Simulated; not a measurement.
# An elastic constant from a strain scan in PtPb

Level of theory: DFT PBEsol, scalar-relativistic, plane waves, PAW. The runs took a 420 eV cutoff, a Γ-centred 12×12×8 mesh and Gaussian smearing (0.15 eV). Spin–orbit coupling is left out, which can shift energies with elements as heavy as these. No spin polarisation. Energies are free energies at this smearing, counted from the undisturbed cell; pressure is positive in compression.

Reference structure (relaxed at this level; it needn't be the usual structure):

```xyz
4
Lattice="3.7431 0.0000 0.0000 -1.8716 3.2416 0.0000 0.0000 0.0000 7.2661" Properties=species:S:1:pos:R:3 pbc="T T T"
Pt    0.0000    2.1611    1.8165
Pt    1.8716    1.0805    5.4496
Pb    0.0000    0.0000    0.0000
Pb    0.0000    0.0000    3.6331
```

The cell is strained by ε times the Voigt pattern (0, 0, 0, 0, 0, 1) (xx, yy, zz, yz, xz, xy; engineering shear) with fractional coordinates fixed. The cell holds 4 atoms in V0 = 88.17 Å³. The stress column is τ = (1/V0) dE/dε, got from the stress tensor σ (compression positive) at each point as −det(1 + εP) σ : P(1 + εP)⁻¹, with P the pattern as a tensor.

```
      ε  ΔE (meV/atom)  τ (GPa)
-0.0875         13.158   -2.133
-0.0750          9.738   -1.845
-0.0500          4.394   -1.259
-0.0250          1.112   -0.644
 0.0000          0.000    0.000
 0.0250          1.112    0.644
 0.0500          4.394    1.259
 0.0750          9.738    1.845
 0.0875         13.158    2.133
 0.1000              ?        ?
```

Which combination of elastic constants does this scan measure, and how large is it?

For small ε, τ = τ0 + Kε with K = pᵀCp, which for this pattern is C66 in the Cartesian frame shown. The parabola through τ at ε = -0.0250, 0 and 0.0250 has slope K = 25.8 GPa at zero. The energies per cell, E = NΔE, of the same two points give K = 2[E(ε₊)/ε₊ − E(ε₋)/ε₋]/[(ε₊ − ε₋)V0] = 25.9 GPa, in agreement. These are clamped-ion values.

Predict the withheld row at ε = 0.1000 from the harmonic law, and compare.

ΔE = V0(τ0 ε + Kε²/2)/N = 17.713 meV/atom and τ = 2.58 GPa. The calculation gives 17.073 meV/atom and 2.42 GPa, a miss of 3.6 % of the harmonic energy, so the harmonic law still holds here.

Forces appear on the atoms along this scan, and letting them relax would lower the energy and soften the response. In a metal these slopes depend on the k mesh and the smearing.

Cost: 6 runs of about 5.1 core-minutes in all, on Arm Neoverse V2 (shared hosts).